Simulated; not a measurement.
# Na2Te: equal strain of all cell vectors

The task here is to estimate one member of a computed series from the others.

The COD entry's cell or inner coordinates are ideal or old and differ from later refinements, so a difference from it is no clean test against experiment.

Computed with an electronic-structure code (DFT PBEsol, scalar-relativistic, plane waves, PAW, unless a step's input says otherwise).

### The starting structure

It takes space group Fm-3m (No. 225, cubic). Conventional cell: a = 7.314 Å, b = 7.314 Å, c = 7.314 Å, α = 90.00°, β = 90.00°, γ = 90.00°. Na (site symmetry -43m) has 4 Te at 3.17 Å in its first shell of neighbours. Around Te (site symmetry m-3m) lie 8 Na at 3.17 Å.

Structure file:

```
CELL_PARAMETERS angstrom
0.00000 3.65700 3.65700
3.65700 0.00000 3.65700
3.65700 3.65700 0.00000
ATOMIC_POSITIONS crystal
Na 0.25000 0.25000 0.25000
Na 0.75000 0.75000 0.75000
Te 0.00000 0.00000 0.00000
```

The structure comes from the Crystallography Open Database.

Set-up of the first run:

(A quick probe on a coarse mesh, which set the mesh and smearing, is not shown.)

The input, input.yaml:

```yaml
crystal:
  lattice:
    - [0.0, 3.657, 3.657]
    - [3.657, 0.0, 3.657]
    - [3.657, 3.657, 0.0]
  atoms:
    - { symbol: Na, position: [0.25, 0.25, 0.25] }
    - { symbol: Na, position: [0.75, 0.75, 0.75] }
    - { symbol: Te, position: [0.0, 0.0, 0.0] }
basis:
  ecutwfc: 420
kpoints:
  mp_grid: { grid: [6, 6, 6] }
hamiltonian:
  xc: pbesol
scf:
  occupations: { method: gaussian, width: 0.02 }
output:
  forces: true
  stress: true
  eigenvalues: true
  write_density: true
  write_potential: true
  elf: true
  volumetric_format: npy
relax:
  adjacent_minimum: "off"
  f_tol: 0.005
  max_steps: 80
  cell: { stress_tol: 0.05 }
```

Run with:

```console
$ dft run input.yaml --threads 1 --pin off --max-ram 2560MiB --backend cpu --events-out ev --progress --plain --runs-dir out
```

Among the steps run: Relaxing cell and atoms; Reference cell for the strains; Band edges over the zone; The cell strained by -1.5 %; The gap over the whole zone at -1.5 %; The cell strained by +1.5 %; Seeking the band edges at +1.5 %; The cell strained by -3.0 %; Band edges over the zone at -3.0 %; Strain +3.0 %; Seeking the band edges at +3.0 %; The cell strained by -4.5 %; Seeking the band edges at -4.5 %; At +4.5 %; Band edges over the zone at +4.5 %.

One of the session's tables, all rows but one given; the rest of the session is left out.

Lengths are those of the vectors of the cell that was run; stresses in GPa:

| strain (%) | ΔE (meV/atom) | a (Å) | b (Å) | c (Å) | gap (eV) |
| --- | --- | --- | --- | --- | --- |
| -4.5 | 42.8 | 4.893 | 4.893 | 6.919 | 2.41 |
| -3.0 | 18.2 | 4.970 | 4.970 | 7.028 | 2.27 |
| -1.5 | 4.4 | 5.047 | 5.047 | 7.137 | 2.14 |
| +0.0 | 0.0 | 5.123 | 5.123 | 7.246 | 2.02 |
| +1.5 | ? | ? | ? | ? | ? |
| +3.0 | 14.5 | 5.277 | 5.277 | 7.463 | 1.80 |
| +4.5 | 31.3 | 5.354 | 5.354 | 7.572 | 1.71 |

**Question.** Estimate the row for strain (%) = +1.5.

Worked estimate for «ΔE (meV/atom)». A straight line through the neighbours (0.0, 0.0) and (3.0, 14.5) gives 0.0 + (14.5 − 0.0) × (1.5 − 0.0) / (3.0 − 0.0) = 7.2; a parabola fitted to 4 rows on both sides gives 3.7.

The run gave: ΔE (meV/atom): 3.8; a (Å): 5.200; b (Å): 5.200; c (Å): 7.354; gap (eV): 1.91. In «ΔE (meV/atom)» the line misses by +3.4 and the parabola by -0.1.

ΔE is over the unstrained cell. Stress in GPa, positive in compression, on the Cartesian axes of the input. Gaps are Kohn-Sham gaps over the whole zone.

Caveats from the session: The start is a reported cell, which holds thermal expansion that this zero-temperature run lacks. The gap runs from 2.41 eV at -4.5 % through 2.02 to 1.71 eV at +4.5 %.

Timing: 16 timed runs behind this (inputs of 3 to 6 atoms) took 1.5 to 57 s of wall time each (median 16 s), on one thread of various Arm Neoverse and Intel Xeon processors. For example: PBEsol cell relaxation (3 atoms), 10 s; PBEsol single point (8 runs, 3 to 6 atoms), 1.5 to 18 s each. This isn't a like-for-like benchmark. The hosts were shared with other jobs. The program was a development build.
